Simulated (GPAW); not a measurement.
Runs of GPAW 26.7.0 on HfPbO3. The structure is cubic, space group Pm-3m (No. 221). Conventional cell: a = 4.210 Å, b = 4.210 Å, c = 4.210 Å, α = 90.00°, β = 90.00°, γ = 90.00°. Pb (site symmetry m-3m) is surrounded by 12 O at 2.98 Å. Hf (site symmetry m-3m) is surrounded by 6 O at 2.11 Å. Around O (site symmetry 4/mmm) lie 2 Hf at 2.11 Å. The cell comes from a database or a generator and needn't be the stable form of this composition.

```tsv
task	cell	cutoff (eV)	smearing	response ecut	maxiter	response k mesh	response bands	kernels	gap on the mesh (eV)
dielectric tensor	Pm-3m, 14.93 Å³/atom	600	fermi-dirac 0.001 eV	80 eV	150	7 × 7 × 7	62	["RPA"]	(a)
optical spectrum	Pm-3m, 14.35 Å³/atom	550	fermi-dirac 0.001 eV	50 eV	150	9 × 9 × 9	62	-	2.91
single point	Pm-3m, 14.35 Å³/atom	600	fermi-dirac 0.05 eV	-	120	-	-	-	2.92
dielectric tensor	Pm-3m, 14.64 Å³/atom	600	fermi-dirac 0.001 eV	80 eV	150	7 × 7 × 7	62	["RPA"]	2.84
dielectric tensor	Pm-3m, 14.35 Å³/atom	600	fermi-dirac 0.001 eV	80 eV	150	7 × 7 × 7	62	["RPA"]	2.92
```

Alike in all rows: level PBE; potentials or basis GPAW PAW data sets (gpaw-data 1.2.1), pw; no spin polarisation; k mesh 5 × 5 × 5.

Problem. Estimate the missing entries.

Solution. (a) 2.76.

Caveats: spin-orbit coupling is left out, which as a rule narrows the gap of such compounds by several tenths of an eV; an odd mesh through Γ misses points on the zone boundary, where band edges often lie; the long-wavelength limit can be off by several per cent where d states take part (some runs); independent-particle spectra lack excitons (some runs); the cutoff is short for stress and forces, so pressures can be off by a GPa or more (some runs).

A k mesh can miss the band edges, and the runs leave out spin-orbit coupling on Hf, Pb.

Timing: 5 timed runs behind this (inputs of 5 atoms) needed 27 s to 2.4 min of wall time each (median 1.9 min), on one thread of various Arm Neoverse and Intel Xeon processors. For example: PBE single point, 27 s. The hosts were shared with other jobs.
